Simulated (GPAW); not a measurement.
Input of a GPAW 26.7.0 run:

The input run.py:

```python
from ase.eos import EquationOfState
from ase.io import Trajectory, read
from ase.units import GPa
from gpaw import GPAW, PW

atoms = read('W.xyz')

traj = Trajectory('eos.traj', 'w')
volumes, energies = [], []
for x in [0.94, 0.96, 0.98, 1.0, 1.02, 1.04, 1.06]:
    a = atoms.copy()
    a.set_cell(atoms.cell * x**(1 / 3), scale_atoms=True)
    calc = GPAW(mode=PW(600),
                xc='MGGA_X_TPSS+MGGA_C_TPSS',
                kpts={'size': (10, 10, 10), 'gamma': True},
                occupations={'name': 'fermi-dirac', 'width': 0.05},
                nbands=16,
                convergence={'density': 1e-05, 'energy': 1e-05},
                eigensolver='davidson',
                maxiter=150,
                txt=f'eos-{x:.2f}.txt')
    a.calc = calc
    energies.append(a.get_potential_energy(force_consistent=True))
    volumes.append(a.get_volume())
    p = -a.get_stress()[:3].mean() / GPa
    calc.write(f'eos-{x:.2f}.gpw')
    traj.write(a)
    print(f'{x:.2f} {volumes[-1]:10.4f} A^3 {energies[-1]:14.6f} eV {p:9.3f} GPa', flush=True)

v0, e0, B = EquationOfState(volumes, energies, eos='birchmurnaghan').fit()
print(f'V0 = {v0:.4f} A^3, E0 = {e0:.6f} eV, B0 = {B / GPa:.2f} GPa')
```

Contents of W.xyz:

```xyz
1
Lattice="-1.5823450000 1.5823450000 1.5823450000 1.5823450000 -1.5823450000 1.5823450000 1.5823450000 1.5823450000 -1.5823450000" Properties=species:S:1:pos:R:3 pbc="T T T"
W      0.0000000000      0.0000000000      0.0000000000
```

Potentials or basis: GPAW PAW data sets (gpaw-data 1.2.1), pw.

Command:

```bash
$ OMP_NUM_THREADS=1 python run.py
```

What does it give for the bulk modulus?

325 GPa (rough).

What does it give for the equilibrium volume?

15.87 Å³/atom (rough: see the caveat).

Energy against volume, from the lowest point:
```csv
volume (Å³/atom),energy (meV/atom)
14.897,68.19
15.214,29.98
15.531,7.79
15.848,0.00
16.165,5.18
16.482,22.02
16.798,49.36
```

Caveat: the PAW data sets were made with another functional, which shifts forces and pressure a little. Spin-orbit coupling is left out, which matters for the levels of W.

Run time: the TPSS equation of state behind this took 3 min of wall time on one thread of Arm Neoverse V1. The host was shared, so the time is rough.
